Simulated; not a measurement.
## SnS2 (Berndtite-2T) under changes of volume

One of the cells (22.432 Å³/atom); the others are scaled copies at fixed shape and fractional positions:

```
Sn S
1.0
     3.63900    0.00000    0.00000
    -1.81950    3.15147    0.00000
     0.00000    0.00000    5.86800
Sn S
1 2
Direct
  0.00000 0.00000 0.00000
  0.66667 0.33333 0.75000
  0.33333 0.66667 0.25000
```

* Program: an electronic-structure code
* Functional: PBEsol
* Potentials or basis: all-electron LAPW, scalar-relativistic
* Cutoff: 237 eV (chosen from the basis error)
* Basis error allowed: 0.001 eV/atom
* k mesh: 8 × 8 × 5
* Occupations: fermi-dirac, width 0.05 eV
* Spin: no spin polarisation

```tsv
volume (Å³/atom)	energy over the lowest point (meV/atom)	pressure (GPa)	gap on the mesh (eV)	largest force (eV/Å)
21.086	34.91	7.3	1.51	0.772
21.535	17.77	5.0	1.46	0.528
21.983	6.66	3.0	1.42	0.304
22.432	?	?	?	?
22.880	0.00	-0.5	1.33	0.093
23.329	3.37	-1.9	1.29	0.267
23.778	10.56	-3.2	1.25	0.428
```

Q: What does the run at 22.432 Å³/atom give?

A: Energy over the lowest point 0.93 meV/atom; pressure 1.2 GPa; gap on the mesh 1.37 eV; largest force 0.097 eV/Å.

Worked out: A Birch-Murnaghan fit of order 3 (a polynomial in V^(-2/3)) to the other rows has its minimum at 22.75 Å³/atom with B0 = V·E''(V) = 80 GPa and B' = 4.7 at fixed shape and positions, which overstates the stiffness. It gives 0.93 meV/atom at 22.432 Å³/atom, against the run's 0.93, and -dE/dV = 1.2 GPa, against 1.2. A straight line through the other rows of the gap, of slope -2.16 eV per unit of ln V, gives 1.37 eV, against the run's 1.37.

Energies are extrapolated to zero smearing.

Caveats: spin-orbit coupling is left out, which moves the levels of the heavy elements; an odd mesh through Γ misses points on the zone boundary, where band edges often lie; this functional lacks dispersion, which binds the layers, so the pressure and a relaxed spacing across them are unreliable.

Time and hardware: 7 timed runs behind this (PBEsol single point; inputs of 3 atoms) took 7.1 to 7.3 s of wall time each (median 7.2 s), on 2 threads of Arm Neoverse V2. Launch command: `dft run input.yaml --threads 2 --pin off --max-ram 8192MiB --backend cpu --events-out ev --progress --plain --runs-dir out`. The hosts were shared with other jobs. The program was a development build.
